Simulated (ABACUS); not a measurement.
**Th under changes of volume**

One of the cells (35.408 Å³/atom); the others are scaled copies at fixed shape and fractional positions:

```xyz
1
Lattice="-2.0686 2.0686 2.0686 2.0686 -2.0686 2.0686 2.0686 2.0686 -2.0686" Properties=species:S:1:pos:R:3 pbc="T T T"
Th    0.0000    0.0000    0.0000
```

This isn't the form of Th at room conditions, which is fcc.

```yaml
Program: ABACUS 3.10.1
Functional: PBE
Potentials_or_basis: PseudoDojo NC SR 0.4.1 PBE standard, unnamed-code NC actinides
Cutoff: 952 eV
Density_cutoff: 3810 eV
Basis: plane waves
k_mesh: 9 × 9 × 9
Occupations: fermi-dirac, width 0.05 eV
Spin: no spin polarisation
```

| volume (Å³/atom) | energy over the lowest point (meV/atom) | pressure (GPa) |
| --- | --- | --- |
| 33.325 | 0.00 | -1.5 |
| 34.019 | 9.58 | -2.5 |
| 34.713 | ? | ? |
| 35.408 | 39.84 | -4.2 |
| 36.102 | 59.98 | -4.9 |
| 36.796 | 83.17 | -5.6 |

Question: What does the run at 34.713 Å³/atom give?

Answer: Energy over the lowest point 22.97 meV/atom; pressure -3.4 GPa.

Worked out: A Birch-Murnaghan fit of order 3 (a polynomial in V^(-2/3)) to the other rows has no minimum within the range. It gives 22.94 meV/atom at 34.713 Å³/atom, against the run's 22.97, and -dE/dV = -3.5 GPa, against -3.4.

Energies are extrapolated to zero smearing.

Run times: 6 timed runs behind this (PBE equation of state) took 5 to 7.4 s of wall time each (median 5.6 s), on 4 MPI ranks of Intel Xeon 6975P-C (Granite Rapids). Launch command: `OMP_NUM_THREADS=1 mpirun -np 4 abacus > log`. The hosts were shared with other jobs, which can slow a run.
